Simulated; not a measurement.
# V: one input, then a changed one

The cell is COD entry 1534881, as deposited and not checked against the literature; nothing was relaxed. The listed cell was then made from it by scaling, straining or moving an atom.

First run: DFT, PBE, PAW with the program's default frozen-core files, scalar-relativistic.

Command: `dft run input.yaml --threads 1 --pin off --max-ram 3072MiB --backend cpu --events-out ev --progress --plain --runs-dir out` The run took 4.7 s on 1 thread of Intel(R) Xeon(R) 6975P-C (Granite Rapids), on a shared host, peak memory 0.39 GiB.

```yaml
crystal:
  lattice:
    - [0.0, 1.8628751499, 1.8628751499]
    - [1.8628751499, 0.0, 1.8628751499]
    - [1.8628751499, 1.8628751499, 0.0]
  atoms:
    - { symbol: V, position: [0.0, 0.0, 0.0], spin: 1.5 }
magnetization:
  spin_polarized: true
kpoints:
  mp_grid: { grid: [16, 16, 16] }
scf:
  occupations: { method: fermi_dirac, width: 0.05 }
hamiltonian:
  xc: pbe
  pseudopotentials: { kind: paw }
output:
  forces: true
  stress: true
  eigenvalues: true
  efg: { contact_densities: true }
  write_density: true
  write_potential: true
  elf: true
  volumetric_format: npy
```

Result: converged; pressure 14.70 GPa; moment 0.00 μB; 11 SCF iterations.

The input is then changed:

```diff
@@ -11,8 +11,8 @@
   mp_grid: { grid: [16, 16, 16] }
 scf:
-  occupations: { method: fermi_dirac, width: 0.05 }
+  occupations: { method: methfessel_paxton, width: 0.2 }
 hamiltonian:
   xc: pbe
-  pseudopotentials: { kind: paw }
+  pseudopotentials: { kind: paw, source: dft }
 output:
   forces: true
@@ -20,7 +20,5 @@
   eigenvalues: true
   efg: { contact_densities: true }
-  write_density: true
-  write_potential: true
-  elf: true
-  volumetric_format: npy
+basis:
+  ecutwfc: "250 eV"
```

(1) What does the second run give?

Results:

(1) It converged; pressure 93.1 GPa; moment 0.00 μB; 12 SCF iterations.
